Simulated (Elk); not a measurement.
**Ta3W2: single point with PBE**

Slab: Ta3W2, a slab with vacuum.

```
CELL_PARAMETERS angstrom
2.81563 0.00000 0.00000
-0.96495 2.64512 0.00000
0.00000 0.00000 24.04280
ATOMIC_POSITIONS crystal
Ta 0.00000 0.00000 0.31194
W 0.50000 0.50000 0.40597
Ta 0.00000 0.00000 0.50000
W 0.50000 0.50000 0.59403
Ta 0.00000 0.00000 0.68806
```

The cell isn't the ideal one: the (0 0 1) slab of TaW, cut from the database cell, not relaxed.

```
Program             : Elk 11.2.3 (patched build)
Task                : single point
Functional          : PBE
Potentials or basis : APW+lo
rgkmax              : 8
k mesh              : 7 × 7 × 1
Occupations         : fermi-dirac, width 0.05 eV
Spin                : no spin polarisation
```

* Largest force: 0.460 eV/Å
* Band gap on the k mesh: none (metal or under the smearing width)
* Work function: 4.87 eV
* Density of states at the Fermi level: 3.44 states/eV per cell

Forces on the atoms (eV/Å):
```
Ta   0.000  0.000  0.193
W    0.000  0.000 -0.460
Ta   0.000  0.000  0.000
W    0.000  0.000  0.460
Ta   0.000  0.000 -0.193
```

Levels at points of the mesh, in eV from the Fermi level:
| k point | band 64 | band 65 | band 66 | band 67 | band 68 | band 69 | band 70 | band 71 | band 72 | band 73 |
| --- | --- | --- | --- | --- | --- | --- | --- | --- | --- | --- |
| (0.00, 0.00, 0.00) | -0.66 | -0.48 | -0.43 | -0.32 | -0.04 | 0.13 | 0.14 | 0.33 | 1.03 | 1.21 |

Wall time 69 s on 8 threads of Arm Neoverse V2, with other jobs on the host, peak memory 0.77 GiB.

Caveat: levels beside a vacuum are less certain in this program; with lmaxo under 10 this program's forces and energies of distorted or low-symmetry cells aren't converged; forces at this basis size can be off by some per cent. The run has no spin-orbit coupling, so splittings on Ta, W are missing.
